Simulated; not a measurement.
A 14-atom cell of Zn2SnO4 (Fd-3m) from a materials database was relaxed with 3 functionals, cell and atoms free, the symmetry of the start kept (meshes: PBE 4×4×4, r2SCAN 4×4×4, PBEsol 4×4×4). Calculated for a static, non-magnetic cell.

The PBEsol result:
```xyz
14
Lattice="0.0000 4.3184 4.3184 4.3184 0.0000 4.3184 4.3184 4.3184 0.0000" Properties=species:S:1:pos:R:3 pbc="T T T"
Zn    5.3980    3.2388    3.2388
Zn    3.2388    5.3980    3.2388
Zn    3.2388    3.2388    5.3980
Zn    5.3980    5.3980    5.3980
Sn    0.0000    0.0000    0.0000
Sn    2.1592    2.1592    2.1592
O     7.4925    5.4627    5.4627
O     5.4627    7.4925    5.4627
O     5.4627    5.4627    7.4925
O     7.4925    7.4925    7.4925
O     3.3035    5.3333    5.3333
O     5.3333    3.3035    5.3333
O     5.3333    5.3333    3.3035
O     3.3035    3.3035    3.3035
```

Space group Fd-3m (No. 227), cubic; a = 8.637 Å in the conventional setting, 11.50 Å³ an atom. Zn is surrounded by 6 O at 2.10 Å; Sn is surrounded by 4 O at 1.98 Å; O is surrounded by 1 Sn at 1.98 Å and 3 Zn at 2.10 Å.

**Question.** How does the cell change with PBE?

**Answer.** a = 8.756 Å; the volume differs by +4.2 % from PBEsol's. Zn is surrounded by 6 O at 2.13 Å; Sn is surrounded by 4 O at 2.00 Å; O is surrounded by 1 Sn at 2.00 Å and 3 Zn at 2.13 Å.

**Question.** What lattice does r2SCAN give?

**Answer.** a = 8.639 Å; the volume differs by +0.1 % from PBEsol's. Zn has 6 O at 2.10 Å; Sn has 4 O at 1.97 Å; O has 1 Sn at 1.97 Å and 3 Zn at 2.10 Å.

**Question.** Held at the r2SCAN cell, what mean stress does PBE find, and does its sign point to its own minimum?

**Answer.** Yes. PBE +6.84 GPa, and its relaxed volume is +4.1 % from r2SCAN's. Compression counts positive, so a positive stress asks for a larger cell.

Wall times with 14 atoms in the input: PBEsol relaxation, 5.4 s; PBE band structure, 6.6 s; PBE relaxation, 8.3 s; r2SCAN relaxation, 10 s. They ran on one NVIDIA H100 GPU, with 2 threads of AMD EPYC 7R13 (Zen 3). The times give a sense of scale, and aren't a controlled comparison. The hosts were shared, so the times are rough. The program was a development build.
